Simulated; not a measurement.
The system is MnAlGe.

```
CELL_PARAMETERS angstrom
3.91400 0.00000 0.00000
0.00000 3.91400 0.00000
0.00000 0.00000 5.93300
ATOMIC_POSITIONS crystal
Ge 0.00000 0.50000 0.72000
Ge 0.50000 0.00000 0.28000
Mn 0.50000 0.50000 0.00000
Mn 0.00000 0.00000 0.00000
Al 0.00000 0.50000 0.27300
Al 0.50000 0.00000 0.72700
```

| Item | Value |
| --- | --- |
| Program | unnamed code |
| Task | single point |
| Functional | PBEsol |
| Potentials or basis | built-in PAW |
| Cutoff | 420 eV (not typed: the program's choice for these potentials) |
| k mesh | 7 × 7 × 5 |
| Occupations | fermi-dirac, width 0.05 eV |
| Spin | collinear spin, ferromagnetic start |
| Starting moments | [0.0, 0.0, 4.0, 4.0, 0.0, 0.0] μB |

On this cell: pressure -5.6 GPa; largest force 0.759 eV/Å; net moment 3.45 μB per cell; site moments Ge -0.05; Mn +1.75; Al -0.02 μB; band gap on the k mesh none (metal or under the smearing width).

The same run follows on a disturbed copy (atoms moved at random, drawn with an rms of 0.05 Å):

```xyz
6
Lattice="3.9140 0.0000 0.0000 0.0000 3.9140 0.0000 0.0000 0.0000 5.9330" Properties=species:S:1:pos:R:3 pbc="T T T"
Ge    0.0176    1.9729    4.3316
Ge    1.9636    0.0076    1.6509
Mn    1.9375    1.9837    0.0064
Mn   -0.0136   -0.0634    0.0286
Al   -0.0279    1.9243    1.6478
Al    2.0050   -0.0025    4.2902
```

Task: What changes?

Result: The energy (extrapolated to zero smearing) moves by +1.3 meV/atom; pressure -5.4 GPa; largest force 0.804 eV/Å; net moment 3.41 μB per cell; site moments Ge -0.04; Mn +1.72, +1.70; Al -0.02 μB; band gap on the k mesh none (metal or under the smearing width).

Forces on the atoms (eV/Å):
```
Ge  -0.038 -0.348 -0.338
Ge  -0.178 -0.055  0.102
Mn   0.090 -0.293  0.126
Mn   0.233  0.514 -0.116
Al   0.142  0.007  0.792
Al  -0.248  0.175 -0.565
```

Stress tensor (GPa, compression positive):
```
-4.67  0.01  0.49
 0.01 -4.43  0.27
 0.49  0.27 -6.99
```

Caveats: the PAW data sets come from PBE, with cores solved anew for the run's functional, which leaves a small shift of forces and pressure.

Time and hardware: of two timed runs behind this (PBEsol single point; inputs of 6 atoms), the shorter took 15 s of wall time and the longer 2.2 min, on one thread of Intel Xeon at 2.3 GHz. Launch command: `dft run input.yaml --threads 1 --pin off --max-ram 3584MiB --backend cpu --events-out ev --progress --plain --runs-dir out`. The hosts were shared, so the times are rough. The program was a development build.
